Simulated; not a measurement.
A surface is cut from this relaxed crystal of SnIr:

```
CELL_PARAMETERS angstrom
4.03270 0.00000 0.00000
-2.01635 3.49242 0.00000
0.00000 0.00000 5.65938
ATOMIC_POSITIONS crystal
Sn 0.33333 0.66667 0.25000
Sn 0.66667 0.33333 0.75000
Ir 0.00000 0.00000 0.00000
Ir 0.00000 0.00000 0.50000
```

Miller indices refer to the conventional cell of P6_3/mmc (No. 194), a = 4.033 Å, b = 4.033 Å, c = 5.659 Å, α = 90.00°, β = 90.00°, γ = 120.00°.

The (100) slab of 9 planes, 9.3 Å thick with 15 Å of vacuum as cut; outer planes Sn (top) and Sn (bottom).

The calculation used DFT PBE, scalar-relativistic, plane waves, PAW. Settings: cutoff 420 eV, Γ-centred mesh 9×6×1 on the computed 12-atom cell, Gaussian smearing of 0.10 eV; no spin polarisation. A dipole correction removes the field between periodic images along c.

The slab's inner planes relax by over 3 % too, so it holds no bulk-like region.

Results for the relaxed slab:

```yaml
Surface_energy_mean_of_both_faces: 1.14 J/m²
Work_function: 4.41 eV
```

Relaxation lowers the energy by 0.127 J/m² a face; the largest move is 0.319 Å.

```csv
plane (bottom to top),atoms,"spacing to next, bulk (Å)",relaxed (Å),change (%)
1,Sn,1.164,0.835,-28.3
2,Ir2,1.164,1.200,+3.0
3,Sn,1.164,1.069,-8.2
4,Sn,1.164,1.234,+6.0
5,Ir2,1.164,1.234,+6.0
6,Sn,1.164,1.069,-8.2
7,Sn,1.164,1.200,+3.0
8,Ir2,1.164,0.835,-28.3
9,Sn,,,
```

With no bulk-like middle, the error of these values can't be bounded. Other terminations of this plane can be more stable.

Spin-orbit coupling is left out, which matters for the bands of heavy elements.

γ = (E_slab − N·E_bulk)/2A = 3.248 eV / (2 × 22.82 Å²) = 71.2 meV/Å² = 1.14 J/m², with N = 12 atoms. The top two spacings change in opposite senses (-28.3 and +3.0 %).

Wall time of the runs, where recorded: PBE single point (2 runs, 4 to 12 atoms), 1.8 to 8.4 s each; PBE cell relaxation (4 atoms), 5.5 s; PBE relaxation (12 atoms), 58 s. They ran on 4 threads of AMD EPYC 9R45 (Zen 5). Launch command: `dft run input.yaml --threads 4 --pin off --max-ram 10240MiB --backend cpu --events-out ev --progress --plain --runs-dir out`. This isn't a like-for-like benchmark. The hosts were shared, and the program was a development build.
